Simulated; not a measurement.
# Cd₂Hg: what symmetry allows forces and stress to be

```yaml
crystal:
  lattice:
    - [-1.96406, 2.13194, 4.23273]
    - [1.96406, -2.13194, 4.23273]
    - [2.05133, 2.21921, -4.23273]
  atoms:
    - { symbol: Cd, position: [0.33489, 0.33489, 0.00000] }
    - { symbol: Cd, position: [0.66121, 0.66121, 0.00000] }
    - { symbol: Hg, position: [0.00390, 0.00390, 0.00000] }
```

The calculation used DFT PBE, scalar-relativistic, plane waves, PAW.

Cutoff 420 eV; k points 12×12×12 on the computed 3-atom cell (Γ-centred); Gaussian smearing, width 0.10 eV; no spin polarisation.

This distorted cell has space group C2, with 2 operations.

**Question.** Without a calculation: in which directions can each atom feel a force?

**Answer.** A force must be left unchanged by every operation that keeps its atom in place, so it lies in the space that those operations leave fixed. Atoms that the group maps onto each other feel forces of one size.
```json
{"atom": "Cd1", "site symmetry": "2", "operations at the site": "2", "equivalent to atom": "1", "allowed force (Cartesian)": "along (0.00, 0.00, 1.00)"}
{"atom": "Cd2", "site symmetry": "2", "operations at the site": "2", "equivalent to atom": "2", "allowed force (Cartesian)": "along (0.00, 0.00, 1.00)"}
{"atom": "Hg3", "site symmetry": "2", "operations at the site": "2", "equivalent to atom": "3", "allowed force (Cartesian)": "along (0.00, 0.00, 1.00)"}
```

That leaves 3 independent force components of 9, tied by 1 condition that the forces sum to zero, so 2 remain. A relaxation in this cell that keeps the symmetry moves the atoms in these directions alone.

**Question.** And the stress tensor?

**Answer.** It must be invariant under the point group, which leaves 4 independent components: yz, xz vanish.

**Question.** Do the computed values obey this?

**Answer.** Yes. Forces (eV/Å):
```
Cd1  0.000  0.000 -0.119
Cd2  0.000  0.000  0.409
Hg3  0.000  0.000 -0.290
```

Stress (GPa, compression positive, xx yy zz yz xz xy): -1.04 -1.34 3.75 0.00 0.00 -0.29. The program imposes the same operations on density, forces and stress, so this confirms the analysis and is no independent test of the calculation.

Spin–orbit coupling is left out, which can shift energies with elements as heavy as these.

Time and hardware: the PBE single point behind this (3 atoms in its input) took 3.5 min on one thread (processor not recorded). Launch command: `dft run input.yaml --threads 1 --pin off --max-ram 1331MiB --backend cpu --events-out ev --progress --plain --runs-dir out`. The program was a development build.
